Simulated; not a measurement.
# LaOF (R-3m): zero-pressure volume and bulk modulus with revPBE + D3(BJ)

An exercise on one series of results from a longer session: the logs are not shown, and one member is left open.

Method: DFT revPBE + D3(BJ), scalar-relativistic, plane waves, PAW.

1 further run of the same task is left out (set aside as unsound or not needed). Runs told in other sessions of the task aren't counted.

### The system as given

Symmetry: R-3m, No. 166, trigonal system. The conventional cell has a = 4.048 Å, b = 4.048 Å, c = 20.273 Å, α = 90.00°, β = 90.00°, γ = 120.00°. La (site symmetry 3m) is surrounded by 4 O at 2.40 to 2.42 Å and 4 F at 2.58 to 2.62 Å. O (site symmetry 3m) is surrounded by 4 La at 2.40 to 2.42 Å. F (site symmetry 3m) is surrounded by 4 La at 2.58 to 2.62 Å.

As a file:

```xyz
6
Lattice="2.0239 1.1685 6.7575 -2.0239 1.1685 6.7575 0.0000 -2.3370 6.7575" Properties=species:S:1:pos:R:3 pbc="T T T"
La    0.0000    0.0000    4.8962
La    0.0000    0.0000   15.3763
O     0.0000    0.0000    2.4957
O     0.0000    0.0000   17.7768
F     0.0000    0.0000    7.5207
F     0.0000    0.0000   12.7518
```

At PBE, an earlier run found 1.52 GPa for this cell of 15.981 Å³/atom (8×8×8 mesh), gap on the mesh 4.33 eV.

Set-up of the first run:

Contents of input.yaml:

```yaml
crystal:
  lattice:
    - [2.0238728811, 1.1684835527, 6.75750445]
    - [-2.0238728811, 1.1684835527, 6.75750445]
    - [0.0, -2.3369671054, 6.75750445]
  atoms:
    - { symbol: La, position: [0.2415203403, 0.2415203403, 0.2415203403] }
    - { symbol: La, position: [0.7584796597, 0.7584796597, 0.7584796597] }
    - { symbol: O, position: [0.1231081847, 0.1231081847, 0.1231081847] }
    - { symbol: O, position: [0.8768918153, 0.8768918153, 0.8768918153] }
    - { symbol: F, position: [0.3709821434, 0.3709821434, 0.3709821434] }
    - { symbol: F, position: [0.6290178566, 0.6290178566, 0.6290178566] }
basis:
  ecutwfc: 420
  ecutrho_ratio: 4
kpoints:
  mp_grid: { grid: [8, 8, 8] }
hamiltonian:
  xc: revpbe
  dispersion: d3bj
scf:
  occupations: { method: gaussian, width: 0.05 }
output:
  forces: true
  stress: true
  eigenvalues: true
relax:
  f_tol: 0.02
  max_steps: 40
  cell: { stress_tol: 0.2, fix: [volume] }
```

Command:

```bash
$ dft run input.yaml --threads 8 --pin off --max-ram 12288MiB --backend cpu --events-out ev --progress --plain --runs-dir out
```

Among the steps run: At the given cell; Stepping to 16.044 Å³/atom; Stepping to 16.006 Å³/atom; Volume × 0.98 of the new zero; Volume × 1.02 of the new zero; Volume × 0.96 of the new zero; Volume × 1.04 of the new zero.

One of the session's tables, all rows but one given; the rest of the session is left out.

It belongs to the step «Energy and pressure against volume». 

```
volume (Å³/atom)  energy (meV/atom)  pressure (GPa)
          15.366               9.36            4.87
          15.686                  ?               ?
          16.006               0.00            0.01
          16.326               2.00           -1.98
          16.646               7.73           -3.70
```

**Question.** Estimate the row for volume (Å³/atom) = 15.686.

Worked estimate for «energy (meV/atom)». A straight line through the neighbours (15.366, 9.36) and (16.006, 0.00) gives 9.36 + (0.00 − 9.36) × (15.686 − 15.366) / (16.006 − 15.366) = 4.68; a parabola fitted to 3 rows on both sides gives 2.45.

As computed: energy (meV/atom): 2.26; pressure (GPa): 2.29. In «energy (meV/atom)» the line misses by +2.42 and the parabola by +0.19.

Cost: 8 of the runs behind this (inputs of 6 atoms) needed 6.2 to 9.3 s of wall time each (median 8 s), on 8 threads of Arm Neoverse V2. Among them: PBE fixed-volume relaxation, 7.2 s. The hosts were shared with other jobs. The program was a development build.
